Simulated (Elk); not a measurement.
# Nb (Im-3m) in Elk: further runs

Aim: see how the results for Nb move with the level of theory and the settings. Levels: PBEsol, LDA, PBE. Tasks: band structure.

All numbers are computed with Elk 11.2.3 (patched build); they aren't measurements. Logs are shortened: lines on timing, memory, paths and dates and some standing lists are left out, and cuts for length are marked.

### 1 The structure

Symmetry: Im-3m, No. 229, cubic system. The conventional cell has a = 3.328 Å, b = 3.328 Å, c = 3.328 Å, α = 90.00°, β = 90.00°, γ = 90.00°. Nb (site symmetry m-3m) has 8 Nb at 2.88 Å as nearest neighbours.

### 2 Band structure, PBEsol

The input, elk.in:

```
tasks
  0
  21

xctype
  22

rgkmax
  8.0

gmaxvr
  14.0

lmaxapw
  9

lmaxo
  8

nrmtscf
  1.5

nempty
  8

epspot
  1e-06

epsengy
  1e-05

maxscl
  120

stype
  3

swidth
  0.001837466

tforce
  .true.

plot1d
  6 80
  0.0 0.0 0.0
  0.5 -0.5 0.5
  0.0 0.0 0.5
  0.0 0.0 0.0
  0.25 0.25 0.25
  0.5 -0.5 0.5

sppath
  './'

avec
  -3.14440978507 3.14440978507 3.14440978507
  3.14440978507 -3.14440978507 3.14440978507
  3.14440978507 3.14440978507 -3.14440978507

atoms
  1
  'Nb.in'
  1
  0.0000000000 0.0000000000 0.0000000000   0.000 0.000 0.000

ngridk
  11 11 11
```

The input, Nb.in:

```
 'Nb'                                       : spsymb
 'niobium'                                  : spname
  -41.0000                                  : spzn
   169357.9704                              : spmass
  0.312348E-06    2.5500    48.5558    600    : rminsp, rmt, rmaxsp, nrmt
  15                                        : nstsp
   1   0   1   2.00000  T                   : nsp, lsp, ksp, occsp, spcore
   2   0   1   2.00000  T
   2   1   1   2.00000  T
   2   1   2   4.00000  T
   3   0   1   2.00000  T
   3   1   1   2.00000  T
   3   1   2   4.00000  T
   3   2   2   4.00000  T
   3   2   3   6.00000  T
   4   0   1   2.00000  F
   4   1   1   2.00000  F
   4   1   2   4.00000  F
   4   2   2   3.00000  F
   4   2   3   1.00000  F
   5   0   1   1.00000  F
   1                                        : apword
    0.1500   0  F                           : apwe0, apwdm, apwve
   0                                        : nlx
   6                                        : nlorb
   0   2                                    : lorbl, lorbord
    0.1500   0  F                           : lorbe0, lorbdm, lorbve
    0.1500   1  F
   1   2                                    : lorbl, lorbord
    0.1500   0  F                           : lorbe0, lorbdm, lorbve
    0.1500   1  F
   2   2                                    : lorbl, lorbord
    0.1500   0  F                           : lorbe0, lorbdm, lorbve
    0.1500   1  F
   0   2                                    : lorbl, lorbord
    0.1500   0  F                           : lorbe0, lorbdm, lorbve
   -2.1446   0  T
   1   2                                    : lorbl, lorbord
    0.1500   0  F                           : lorbe0, lorbdm, lorbve
   -1.2440   0  T
   2   2                                    : lorbl, lorbord
    0.1500   0  F                           : lorbe0, lorbdm, lorbve
   -0.1141   0  T
```

Potentials or basis: APW+lo.

The run is started by

```bash
$ OMP_NUM_THREADS=2 elk
```

INFO.OUT:

```text
┌─────────────────────────┐
│ Elk code version 11.2.3 │
└─────────────────────────┘

All units are atomic (Hartree, Bohr, etc.)

┌─────────────────────────────────────────────────┐
│ Ground-state run starting from atomic densities │
└─────────────────────────────────────────────────┘

Lattice vectors :
  -3.144409785       3.144409785       3.144409785
   3.144409785      -3.144409785       3.144409785
   3.144409785       3.144409785      -3.144409785

Reciprocal lattice vectors :
  0.1817511013E-16  0.9991040826      0.9991040826
  0.9991040826      0.1817511013E-16  0.9991040826
  0.9991040826      0.9991040826      0.1817511013E-16

Unit cell volume      :    124.3590537
Brillouin zone volume :    1.994629310

Muffin-tin inner radius fraction :   0.1000000000E-01

Nuclei treated as point charges

Species : 1 (Nb)
 parameters loaded from : Nb.in
 name : niobium
 nuclear charge    :   -41.00000000
 electronic charge :    41.00000000
 atomic mass :    169357.9704
 muffin-tin radius :    2.550000000
 number of radial points in muffin-tin :    897
 inner part over the whole radius :   0.9967617047E-02
 number on inner part of muffin-tin    :    644
 approximate nuclear radius :   0.8268951942E-04
 number of mesh points to nuclear radius :    330
 atomic positions (lattice), magnetic fields (Cartesian) :
  1 :   0.00000000  0.00000000  0.00000000    0.00000000  0.00000000  0.00000000

Total number of atoms per unit cell :    1
Total muffin-tin volume :    69.45590118
 ratio of muffin-tin to unit cell volume :   0.5585110141

Spin treatment :
 spin-unpolarised

Number of Bravais lattice symmetries :   48
Number of crystal symmetries         :   48
Crystal has inversion symmetry
Real symmetric eigensolver will be used

k-point grid :     11    11    11
k-point offset :    0.000000000       0.000000000       0.000000000
k-point set is reduced with full crystal symmetry group
Total number of k-points :       56

Muffin-tin radius times maximum |G+k| :    8.000000000
 using average radius
Maximum |G+k| for APW functions       :    3.137254902
Maximum (1/2)|G+k|²                   :    4.921184160
Maximum |G| for potential and density :    14.00000000
Constant for pseudocharge density :    9
 order of it for each species :   16
 order of it for pair densities of each species (exact exchange by exxq0 0: 18) :   13
Radial integration step length :    1

G-vector grid sizes :     25    25    25
Number of G-vectors :     5775

Maximum angular momentum used for
 APW functions            :    9
 outer part of muffin-tin :    8
 inner part of muffin-tin :    2

Total nuclear charge    :   -41.00000000
Total core charge       :    28.00000000
Total valence charge    :    13.00000000
Total excess charge     :    0.000000000
Total electronic charge :    41.00000000

Effective Wigner radius, rₛ :   0.8979834119

Number of empty states         :      8
Total number of valence states :     15
Total number of core states    :     28

Third-order local-orbitals added for an l without core states : T
Total number of local-orbitals :     18

Exchange-correlation functional :     22     0     0
 PBEsol, Phys. Rev. Lett. 100, 136406 (2008)
 gradient requirement :    1
 generalised gradient approximation (GGA)

Smearing type :    3
[... 16 lines left out ...]

Energies :
 Fermi                       :     0.25617540044588
 sum of occupied eigenvalues :     -2266.2355169900
 electron kinetic            :      3948.5341072081
 core electron kinetic       :      3869.5680421498
 Coulomb                     :     -7650.4922928106
 Coulomb potential           :     -6062.7992153789
 nuclear-nuclear             :     -486.38312487284
 electron-nuclear            :     -8278.0278124053
 Madelung                    :     -4619.0926851211
 xc potential                :     -151.97040881912
 exchange                    :     -114.36384464324
 correlation                 :     -2.4086659761338
 electron entropic           :    -0.29971971408824E-03
 total energy                :     -3818.7309959416

Density of states at Fermi energy :    23.30872705
 (states/Hartree/unit cell)

Estimated indirect band gap :   0.4509650124E-02
 from k-point 46 to k-point 28
Estimated direct band gap   :   0.1142886798E-01
 at k-point 3

Charges :
 core                        :    28.00000000
 valence                     :    13.00000000
 interstitial                :    2.013686739
 muffin-tins (core leakage)
  species : 1 (Nb)
   atom 1                    :    38.98631326     (  0.3555362902E-06)
 total in muffin-tins        :    38.98631326
 total calculated charge     :    41.00014095
 total charge                :    41.00000000
 error                       :   0.1409462817E-03

┌─────────────────┐
│ Loop number : 2 │
└─────────────────┘

Energies :
 Fermi                       :     0.25728590681460
 sum of occupied eigenvalues :     -2266.2447003780
 electron kinetic            :      3948.5613934913
 core electron kinetic       :      3869.5656725006
 Coulomb                     :     -7650.5472428456
 Coulomb potential           :     -6062.7762391157
 nuclear-nuclear             :     -486.38312487284
 electron-nuclear            :     -8278.1635849223
 Madelung                    :     -4619.1591232878
 xc potential                :     -152.02985475362
 exchange                    :     -114.36720743519
 correlation                 :     -2.4086756228266
 electron entropic           :    -0.30214522167806E-03
 total energy                :     -3818.7620345576

Density of states at Fermi energy :    23.55491006
 (states/Hartree/unit cell)

Estimated indirect band gap :   0.4460444630E-02
 from k-point 46 to k-point 28
Estimated direct band gap   :   0.1147009972E-01
 at k-point 3

Charges :
 core                        :    28.00000000
 valence                     :    13.00000000
 interstitial                :    2.011193677
 muffin-tins (core leakage)
  species : 1 (Nb)
   atom 1                    :    38.98880632     (  0.3529887564E-06)
 total in muffin-tins        :    38.98880632
 total calculated charge     :    41.00014110
 total charge                :    41.00000000
 error                       :   0.1411000805E-03

RMS change in Kohn-Sham potential (target) :   0.9675120692E-01 (  0.1000000000E-05)
Absolute change in total energy (target)   :   0.3103861604E-01 (  0.1000000000E-04)

[... 10 loops left out; their totals and residuals stand in TOTENERGY.OUT and RMSDVS.OUT ...]

┌──────────────────┐
│ Loop number : 13 │
└──────────────────┘

Energies :
 Fermi                       :     0.39476142787480
 sum of occupied eigenvalues :     -2263.0236029118
 electron kinetic            :      3951.5572483827
 core electron kinetic       :      3869.7142719835
 Coulomb                     :     -7652.9837973178
 Coulomb potential           :     -6060.9564751212
 nuclear-nuclear             :     -486.38312487284
 electron-nuclear            :     -8285.0617088392
 Madelung                    :     -4622.5055597572
 xc potential                :     -153.62437617337
 exchange                    :     -114.54727420821
 correlation                 :     -2.4089651874286
 electron entropic           :    -0.53582082966298E-03
 total energy                :     -3818.3833241516

Density of states at Fermi energy :    47.81717357
 (states/Hartree/unit cell)

Estimated indirect band gap :   0.2141576214E-02
 from k-point 25 to k-point 7
Estimated direct band gap   :   0.3723122161E-02
 at k-point 7

Charges :
 core                        :    28.00000000
 valence                     :    13.00000000
 interstitial                :    1.848791587
 muffin-tins (core leakage)
  species : 1 (Nb)
   atom 1                    :    39.15120841     (  0.2421889427E-06)
 total in muffin-tins        :    39.15120841
 total calculated charge     :    41.00015497
 total charge                :    41.00000000
 error                       :   0.1549705127E-03

RMS change in Kohn-Sham potential (target) :   0.2763624657E-06 (  0.1000000000E-05)
Absolute change in total energy (target)   :   0.4885068392E-05 (  0.1000000000E-04)

Convergence targets achieved

┌──────────────────┐
│ Loop number : 14 │
└──────────────────┘

Energies :
 Fermi                       :     0.39476147184348
 sum of occupied eigenvalues :     -2263.0235989794
 electron kinetic            :      3951.5572545142
 core electron kinetic       :      3869.7142795515
 Coulomb                     :     -7652.9837996260
 Coulomb potential           :     -6060.9564795031
 nuclear-nuclear             :     -486.38312487284
 electron-nuclear            :     -8285.0617094232
 Madelung                    :     -4622.5055598745
 xc potential                :     -153.62437399043
 exchange                    :     -114.54727416015
 correlation                 :     -2.4089651824699
 electron entropic           :    -0.53582115245266E-03
 total energy                :     -3818.3833202757

Density of states at Fermi energy :    47.81720665
 (states/Hartree/unit cell)

Estimated indirect band gap :   0.2141574029E-02
 from k-point 25 to k-point 7
Estimated direct band gap   :   0.3723120845E-02
 at k-point 7

Charges :
 core                        :    28.00000000
 valence                     :    13.00000000
 interstitial                :    1.848791420
 muffin-tins (core leakage)
  species : 1 (Nb)
   atom 1                    :    39.15120858     (  0.2421893157E-06)
 total in muffin-tins        :    39.15120858
 total calculated charge     :    41.00015497
 total charge                :    41.00000000
 error                       :   0.1549705390E-03

┌──────────────────────────────┐
│ Self-consistent loop stopped │
└──────────────────────────────┘

Wrote STATE.OUT

Warning : forces can be off the total's slope at a low rgkmax or by a GGA

Forces :
 species :    1 (Nb)
  atom :    1
   Hellmann-Feynman          :     0.00000000   -0.00000000    0.00000000
   IBS                       :     0.00000000    0.00000000   -0.00000000
   total force               :     0.00000000    0.00000000    0.00000000
   total magnitude           :     0.00000000
```

Wall time 6.6 s (2 threads of Arm Neoverse V1, shared host); peak memory 0.09 GiB.

What came out:

```
Free energy                          : -103903.5034 eV
Band gap along the path              : none (metal or under the smearing width)
Density of states at the Fermi level : 1.76 states/eV per cell
```

Levels at the corners of the path, in eV from the Fermi level:
```csv
point,band 2,band 3,band 4,band 5,band 6,band 7,band 8,band 9,band 10,band 11
Γ,-29.63,-29.63,-29.63,-5.87,0.41,0.41,0.41,3.25,3.25,15.56
H,-30.50,-30.50,-30.50,-3.58,-3.58,5.52,5.52,5.52,9.08,9.08
N,-30.90,-30.03,-29.64,-3.61,-1.57,2.22,3.26,3.93,6.27,11.78
Γ,-29.63,-29.63,-29.63,-5.87,0.41,0.41,0.41,3.25,3.25,15.56
P,-30.28,-30.28,-30.28,-1.05,-1.05,-1.05,4.05,4.05,9.39,11.86
H,-30.50,-30.50,-30.50,-3.58,-3.58,5.52,5.52,5.52,9.08,9.08
```

[end of part 1 of 3]
